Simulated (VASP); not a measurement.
# NiO2 (P-3m1) in VASP: further runs

Aim: see how the results for NiO2 move with the level of theory and the settings. Levels: PBEsol, PBE. Tasks: single point, relaxation of cell and atoms.

Program: VASP 6.6.1. These are calculated values, not measurements. Logs are shortened: lines on timing, memory, paths and dates and some standing lists are left out, and cuts for length are marked.

## Step 1: The crystal as given

Symmetry: P-3m1, No. 164, trigonal system. Conventional cell: a = 2.799 Å, b = 2.799 Å, c = 4.618 Å, α = 90.00°, β = 90.00°, γ = 120.00°. Around Ni (site symmetry -3m) lie 6 O at 1.88 Å. O (site symmetry 3m) is surrounded by 3 Ni at 1.88 Å.

The cell comes from a database or a generator and needn't be the stable form of this composition.

## Step 2: Single point, PBEsol, collinear spin, ferromagnetic start

The input, INCAR:

```
  ALGO = Fast
  EDIFF = 1E-6
  ENCUT = 520
  GGA = PS
  ISIF = 2
  ISMEAR = 0
  ISPIN = 2
  LASPH = T
  LCHARG = T
  LELF = T
  LMAXMIX = 4
  LORBIT = 11
  LREAL = F
  LVHAR = T
  LWAVE = F
  MAGMOM = 1 0 0
  NBANDS = 22
  NELM = 120
  PREC = Accurate
  SIGMA = 0.05
```

The input, KPOINTS:

```
k-points
0
Gamma
  11 11 6
```

The input, POSCAR:

```
NiO2
1.0
    2.7987818650      0.0000000000      0.0000000000
   -1.3993909325      2.4238161948      0.0000000000
    0.0000000000      0.0000000000      4.6182730000
Ni O
1 2
Cartesian
    0.0000000000      0.0000000000      2.3091365000
   -0.0000000001      1.6158774633      1.3575921494
    1.3993909326      0.8079387315      3.2606808506
```

Potentials or basis: VASP PAW PBE potentials, release 64 (Ni, O).

Command:

```console
> cat potpaw_PBE.64/Ni/POTCAR potpaw_PBE.64/O/POTCAR > POTCAR
> mpirun -np 1 vasp_std > vasp.out
```

OUTCAR:

```text
EDIFF = 1E-6
   ENCUT = 520
   GGA = PS
   ISIF = 2
   ISMEAR = 0
   ISPIN = 2
   LASPH = T
   LORBIT = 11
   LREAL = F
   NELM = 120
   PREC = Accurate

 ion  position               nearest neighbor table
   1  0.000  0.000  0.500-   2 1.88   3 1.88   3 1.88   2 1.88   3 1.88   2 1.88
   2  0.333  0.667  0.294-   1 1.88   1 1.88   1 1.88
   3  0.667  0.333  0.706-   1 1.88   1 1.88   1 1.88

  LATTYP: Found a hexagonal cell.
 ALAT       =     2.7987818650
 C/A-ratio  =     1.6501010878

  Lattice vectors:

 A1 = (   2.7987818650,   0.0000000000,   0.0000000000)
 A2 = (  -1.3993909325,   2.4238161948,   0.0000000000)
 A3 = (   0.0000000000,   0.0000000000,   4.6182730000)

Analysis of symmetry for initial positions (statically):
=====================================================================
 Subroutine PRICEL returns:
 Original cell was already a primitive cell.

 Routine SETGRP: Setting up the symmetry group for a
 hexagonal supercell.

 Subroutine GETGRP returns: Found 12 space group operations
 (whereof 12 operations were pure point group operations)
 out of a pool of 24 trial point group operations.

The static configuration has the point symmetry D_3d.

Analysis of symmetry for dynamics (positions and initial velocities):
=====================================================================
 Subroutine PRICEL returns:
 Original cell was already a primitive cell.

 Routine SETGRP: Setting up the symmetry group for a
 hexagonal supercell.

 Subroutine GETGRP returns: Found 12 space group operations
 (whereof 12 operations were pure point group operations)
 out of a pool of 24 trial point group operations.

The dynamic configuration has the point symmetry D_3d.

Analysis of structural, dynamic, and magnetic symmetry:
=====================================================================
 Subroutine PRICEL returns:
 Original cell was already a primitive cell.

 Routine SETGRP: Setting up the symmetry group for a
 hexagonal supercell.

 Subroutine GETGRP returns: Found 12 space group operations
 (whereof 12 operations were pure point group operations)
 out of a pool of 24 trial point group operations.

The overall configuration has the point symmetry D_3d.

 Subroutine INISYM returns: Found 12 space group operations
 (whereof 12 operations are pure point group operations),
 and found     1 'primitive' translations

----------------------------------------------------------------------------------------

                                     Primitive cell

  volume of cell :      31.3291

  direct lattice vectors                    reciprocal lattice vectors
     2.798781865  0.000000000  0.000000000     0.357298299  0.206286269  0.000000000
    -1.399390933  2.423816195  0.000000000     0.000000000  0.412572538  0.000000000
     0.000000000  0.000000000  4.618273000     0.000000000  0.000000000  0.216531158

  length of vectors
     2.798781865  2.798781865  4.618273000     0.412572538  0.412572538  0.216531158

  position of ions in fractional coordinates (direct lattice)
     0.000000000  0.000000000  0.500000000
     0.333333333  0.666666667  0.293961000
     0.666666667  0.333333333  0.706039000

  ion indices of the primitive-cell ions
   primitive index   ion index
                 1           1
                 2           2
                 3           3

----------------------------------------------------------------------------------------

 KPOINTS: k-points

Automatic generation of k-mesh.
 Grid dimensions read from file:
 generate k-points for:   11   11    6

 Generating k-lattice:

  Cartesian coordinates                     Fractional coordinates (reciprocal lattice)
     0.032481664  0.018753297  0.000000000     0.090909091  0.000000000  0.000000000
     0.000000000  0.037506594  0.000000000     0.000000000  0.090909091  0.000000000
     0.000000000  0.000000000  0.036088526     0.000000000  0.000000000  0.166666667

  Length of vectors
     0.037506594  0.037506594  0.036088526

  Shift w.r.t. Gamma in fractional coordinates (k-lattice)
     0.000000000  0.000000000  0.000000000

 Subroutine IBZKPT returns following result:
 ===========================================

 Found     84 irreducible k-points:

 Following reciprocal coordinates:
            Coordinates               Weight
  0.000000  0.000000  0.000000      1.000000
  0.090909  0.000000  0.000000      6.000000
  0.181818  0.000000  0.000000      6.000000
  0.272727  0.000000  0.000000      6.000000
  0.363636  0.000000  0.000000      6.000000
  0.454545  0.000000  0.000000      6.000000
[... 16 lines left out ...]
  0.000000  0.272727  0.166667      6.000000
  0.363636  0.000000  0.166667      6.000000
 [... further k-points ...]
   k-points           NKPTS =     84   k-points in BZ     NKDIM =     84   number of bands    NBANDS=     22
   number of dos      NEDOS =    301   number of ions     NIONS =      3
   total plane-waves  NPLWV =  20736
   dimension x,y,z NGX =    24 NGY =   24 NGZ =   36
   dimension x,y,z NGXF=    48 NGYF=   48 NGZF=   72
   ions per type =               1   2
   NGX,Y,Z   is equivalent  to a cutoff of  14.26, 14.26, 12.96 a.u.
   NGXF,Y,Z  is equivalent  to a cutoff of  28.51, 28.51, 25.92 a.u.
 SYSTEM =  unknown system
   PREC   = accura    normal or accurate (medium, high low for compatibility)
   ISTART =      0    job   : 0-new  1-cont  2-samecut
   ICHARG =      2    charge: 1-file 2-atom 10-const
   ISPIN  =      2    spin polarized calculation?
   LNONCOLLINEAR =      F non collinear calculations
   LSORBIT =      F    spin-orbit coupling
   LASPH  =      T    aspherical Exc in radial PAW
   ENCUT  =  520.0 eV  38.22 Ry    6.18 a.u.   5.20  5.20  8.59*2*pi/ulx,y,z
   NELM   =    120;   NELMIN=  2; NELMDL= -5     # of ELM steps
   EDIFF  = 0.1E-05   stopping-criterion for ELM
   LREAL  =      F    real-space projection
   EDIFFG = 0.1E-04   stopping-criterion for IOM
   NSW    =      0    number of steps for IOM
   IBRION =     -1    ionic relax: 0-MD 1-quasi-New 2-CG
   NFREE  =      0    steps in history (QN), initial steepest desc. (CG)
   ISIF   =      2    stress and relaxation
   ISYM   =      2    0-nonsym 1-usesym 2-fastsym
   POTIM  = 0.5000    time-step for ionic-motion
   TEBEG  =    0.0;   TEEND  =   0.0 temperature during run
   PSTRESS=    0.0 pullay stress
   NELECT =      22.0000    total number of electrons
   NUPDOWN=      -1.0000    fix difference up-down
   EMIN   =  10.00;   EMAX   =-10.00  energy-range for DOS
   EFERMI =   0.00;   METHOD = LEGACY
   ISMEAR =     0;   SIGMA  =   0.05  broadening in eV -4-tet -1-fermi 0-gaus
   EFERMI_NEDOS =   21; number of points for ismear=-14 and -15
   IALGO  =     68    algorithm
   IMIX   =      4    mixing-type and parameters
     AMIX     =   0.40;   BMIX     =  1.00
     AMIX_MAG =   1.60;   BMIX_MAG =  1.00
  volume/ion in A,a.u.               =      10.44        70.47
  Fermi-wavevector in a.u.,A,eV,Ry     =   1.455123  2.749783 28.808732  2.117382
  Thomas-Fermi vector in A             =   2.572194
   LORBIT       =     11    0 simple, 1 ext, 2 COOP (PROOUT), +10 PAW based schemes
   GGA     = PS    functional components
   LHFCALC =     F    Hartree Fock is set to
   AEXX    =    0.0000 exact exchange contribution
   IVDW    =     0    specifies the selected vdW correction
   LEPSILON=     F    determine dielectric tensor
   LRPA    =     F    only Hartree local field effects (RPA)
 spin polarized calculation
 RMM-DIIS sequential band-by-band and
 Gauss-broadening in eV      SIGMA  =   0.05
  energy-cutoff  :      520.00
  volume of cell :       31.33
 maximum number of plane-waves:       856
 NGX is ok and might be reduce to    24
   NGX = 11   NGY = 11   NGZ = 17

 number of electron      22.0000017 magnetization       0.0000274

 number of electron      22.0000017 magnetization      -0.0000088

 Free energy of the ion-electron system (eV)
  ---------------------------------------------------
  ext. energy  EPLUGINS =         0.00000000
  ---------------------------------------------------
  free energy    TOTEN  =       -18.74872717 eV

  energy without entropy =      -18.74872717  energy(sigma->0) =      -18.74872717

 E-fermi :   2.9388     XC(G=0): -11.0324

 val. band max:        2.6144346958   @ k =   0.0909   0.0909   0.5000
 cond. band min:       3.4777559349   @ k =   0.2727   0.0000   0.3333
 fundamental gap:      0.8633212391
 Fermi energy:         2.9388383001

 spin component 1

 k-point     1 :       0.0000    0.0000    0.0000
  band No.  band energies     occupation
      1     -16.9178      1.00000
      2     -14.4612      1.00000
      3      -3.1735      1.00000
      4      -2.8568      1.00000
      5      -2.8568      1.00000
      6       0.4904      1.00000
[... 14 lines left out ...]
     21      27.0618      0.00000
     22      27.0618      0.00000
[... 552 lines left out ...]
  band No.  band energies     occupation
      1     -15.5440      1.00000
      2     -14.6391      1.00000
      3      -3.4891      1.00000
      4      -2.3635      1.00000
      5      -2.2437      1.00000
      6      -1.3263      1.00000
[... 14 lines left out ...]
     21      26.8164      0.00000
     22      27.9503      0.00000

 [... further k-points ...]

 spin component 2

 k-point     1 :       0.0000    0.0000    0.0000
  band No.  band energies     occupation
      1     -16.9178      1.00000
      2     -14.4612      1.00000
      3      -3.1735      1.00000
      4      -2.8568      1.00000
      5      -2.8568      1.00000
      6       0.4904      1.00000
[... 14 lines left out ...]
     21      27.0618      0.00000
     22      27.0618      0.00000
[... 552 lines left out ...]
  band No.  band energies     occupation
      1     -15.5440      1.00000
      2     -14.6391      1.00000
      3      -3.4890      1.00000
      4      -2.3635      1.00000
      5      -2.2438      1.00000
      6      -1.3263      1.00000
[... 14 lines left out ...]
     21      26.8164      0.00000
     22      27.9504      0.00000

 [... further k-points ...]

------------------------ aborting loop because EDIFF is reached ----------------------------------------

  FORCE on cell =-STRESS in cart. coord.  units (eV):
  Direction    XX          YY          ZZ          XY          YZ          ZX
  --------------------------------------------------------------------------------------
  -------------------------------------------------------------------------------------
  Total       -0.7811597     -0.7811597     -0.7426230      0.0000000      0.0000000      0.0000000
  in kB      -39.9486473    -39.9486473    -37.9778752      0.0000000      0.0000000      0.0000000
  external PRESSURE =     -39.2917232 kB  Pullay stress =       0.0000000 kB

 VOLUME and BASIS-vectors are now :
 -----------------------------------------------------------------------------
  energy-cutoff  :      520.00
  volume of cell :       31.33
      direct lattice vectors                 reciprocal lattice vectors
     2.798781865  0.000000000  0.000000000     0.357298299  0.206286269  0.000000000
    -1.399390933  2.423816195  0.000000000     0.000000000  0.412572538  0.000000000
     0.000000000  0.000000000  4.618273000     0.000000000  0.000000000  0.216531158

 POSITION                                       TOTAL-FORCE (eV/Angst)
 -----------------------------------------------------------------------------------
      0.00000      0.00000      2.30914        -0.000000      0.000000      0.000000
     -0.00000      1.61588      1.35759         0.000000     -0.000000      0.408380
      1.39939      0.80794      3.26068        -0.000000      0.000000     -0.408380
 -----------------------------------------------------------------------------------
    total drift:                                0.000000      0.000000     -0.000000

  FREE ENERGIE OF THE ION-ELECTRON SYSTEM (eV)
  ---------------------------------------------------
  free  energy   TOTEN  =       -18.7487271715 eV

  energy  without entropy=      -18.7487271715  energy(sigma->0) =      -18.74872717

 total charge

# of ion       s       p       d       tot
------------------------------------------
    1        0.511   0.810   8.217   9.538
    2        1.589   3.303   0.000   4.892
    3        1.589   3.303   0.000   4.892
--------------------------------------------------
tot          3.689   7.417   8.217  19.323

 magnetization (x)

# of ion       s       p       d       tot
------------------------------------------
    1        0.000   0.000  -0.000   0.000
    2        0.000  -0.000   0.000  -0.000
    3        0.000  -0.000   0.000  -0.000
--------------------------------------------------
tot          0.000  -0.000  -0.000  -0.000
```

It took 48 s on 1 thread of Intel Xeon 6975P-C (Granite Rapids), shared host; peak memory 0.22 GiB.

What came out:

```yaml
Free_energy: -18.7487 eV
Pressure: -3.9 GPa
Largest_force: 0.408 eV/Å
Band_gap_on_the_k_mesh: 0.86 eV, indirect (least direct gap 1.12 eV)
Net_moment: 0.00 μB per cell
Valence_electrons_inside_the_program's_atomic_spheres: Ni 9.54; O 4.89
```

Forces on the atoms (eV/Å):
```
Ni   0.000  0.000  0.000
O    0.000  0.000  0.408
O    0.000  0.000 -0.408
```

Caveat: the PAW data sets were made with another functional, which shifts forces and pressure a little; an odd mesh through Γ misses points on the zone boundary, where band edges often lie.

## Step 3: Single point, PBEsol, collinear spin, ferromagnetic start

The input, run.py:

```python
from ase.calculators.vasp import Vasp
from ase.dft.bandgap import bandgap
from ase.io import read

atoms = read('NiO2.xyz')
atoms.set_initial_magnetic_moments([1.0, 0.0, 0.0])
calc = Vasp(
    directory='calc',
    xc='pbesol',
    pp='PBE',
    setups='recommended',
    prec='Accurate',
    encut=520,
    ediff=1e-07,
    ismear=0,
    sigma=0.05,
    lreal=False,
    lasph=True,
    nelm=120,
    algo='Fast',
    isif=2,
    lwave=False,
    lcharg=False,
    ispin=2,
    lorbit=11,
    lmaxmix=4,
    kpts=[11, 11, 6],
    gamma=True,
)
atoms.calc = calc

print('energy (eV):', atoms.get_potential_energy())
print('free energy (eV):', atoms.get_potential_energy(force_consistent=True))
print('forces (eV/A):')
print(atoms.get_forces())
print('stress (eV/A^3, Voigt):', atoms.get_stress())
print('Fermi level (eV):', calc.get_fermi_level())
print('moment (muB):', atoms.get_magnetic_moment())
print('site moments (muB):', atoms.get_magnetic_moments())
gap, top, bottom = bandgap(calc)
print('band gap (eV):', gap, 'from (spin, k, band)', top, 'to', bottom)
```

The input, NiO2.xyz:

```xyz
3
Lattice="2.7987818650 0.0000000000 0.0000000000 -1.3993909325 2.4238161948 0.0000000000 0.0000000000 0.0000000000 4.6182730000" Properties=species:S:1:pos:R:3 pbc="T T T"
Ni     0.0000000000      0.0000000000      2.3091365000
O     -0.0000000001      1.6158774633      1.3575921494
O      1.3993909326      0.8079387315      3.2606808506
```

Potentials or basis: VASP PAW PBE potentials, release 64 (Ni, O).

Command:

```console
> python run.py
```

Standard output:

```text
energy (eV): -18.74872721
free energy (eV): -18.74872721
forces (eV/A):
[[-0.          0.          0.        ]
 [ 0.         -0.          0.40902418]
 [ 0.          0.         -0.40902418]]
stress (eV/A^3, Voigt): [ 0.02526658  0.02526658  0.02407523  0.         -0.         -0.        ]
Fermi level (eV): 2.82225595
moment (muB): -1.7e-06
site moments (muB): [-0.  0.  0.]
band gap (eV): 0.8634 from (spin, k, band) (np.int64(0), np.int64(74), np.int64(10)) to (np.int64(0), np.int64(47), np.int64(11))
```

OUTCAR:

```text
ENCUT = 520.000000
   EDIFF = 1.00e-07
   GGA = PS
   PREC = Accurate
   ISIF = 2
   ISMEAR = 0
   ISPIN = 2
   LORBIT = 11
   NELM = 120
[... 1176 lines left out ...]
------------------------------------------
    1        0.511   0.810   8.217   9.538
    2        1.589   3.304   0.000   4.892
    3        1.589   3.304   0.000   4.892
--------------------------------------------------
tot          3.689   7.418   8.217  19.323

 magnetization (x)

# of ion       s       p       d       tot
------------------------------------------
    1        0.000  -0.000  -0.000  -0.000
    2       -0.000   0.000   0.000   0.000
    3       -0.000   0.000   0.000   0.000
--------------------------------------------------
tot          0.000   0.000  -0.000  -0.000
```

INCAR:

```text
ENCUT = 520.000000
SIGMA = 0.050000
EDIFF = 1.00e-07
ALGO = Fast
GGA = PS
PREC = Accurate
ISIF = 2
ISMEAR = 0
ISPIN = 2
LMAXMIX = 4
LORBIT = 11
NELM = 120
LASPH = .TRUE.
LCHARG = .FALSE.
LWAVE = .FALSE.
LREAL = .FALSE.
MAGMOM = 1*1.0000 2*0.0000
```

Run time: 41 s. Hardware: 1 thread of Intel Xeon 6975P-C (Granite Rapids), shared host; peak memory 0.2 GiB.

What came out:

```
Free energy                                           : -18.7487 eV
Pressure                                              : -4.0 GPa
Largest force                                         : 0.409 eV/Å
Band gap on the k mesh                                : 0.86 eV, indirect (least direct gap 1.12 eV)
Net moment                                            : 0.00 μB per cell
Valence electrons inside the program's atomic spheres : Ni 9.54; O 4.89
```

Forces in eV/Å, atoms in the order of the input:
```
Ni   0.000  0.000  0.000
O    0.000  0.000  0.409
O    0.000  0.000 -0.409
```

Levels at points of the mesh, in eV from the valence-band top:
Spin up:
| k point | band 9 | band 10 | band 11 | band 12 | band 13 | band 14 |
| --- | --- | --- | --- | --- | --- | --- |
| (0.00, 0.00, 0.00) | -1.04 | -0.72 | -0.42 | 2.16 | 2.16 | 7.63 |
| (0.00, 0.00, 0.50) | -1.07 | -1.07 | -0.11 | 2.21 | 2.21 | 9.72 |
Spin down:
```tsv
k point	band 7	band 8	band 9	band 10	band 11	band 12	band 13	band 14	band 15	band 16
(0.00, 0.00, 0.00)	-2.12	-1.04	-1.04	-0.72	-0.42	2.16	2.16	7.63	10.99	14.85
(0.00, 0.00, 0.50)	-2.13	-2.02	-1.07	-1.07	-0.11	2.21	2.21	9.72	9.86	14.09
```

Caveat: the PAW data sets were made with another functional, which shifts forces and pressure a little; an odd mesh through Γ misses points on the zone boundary, where band edges often lie.

(Part 1 of 2 ends here.)
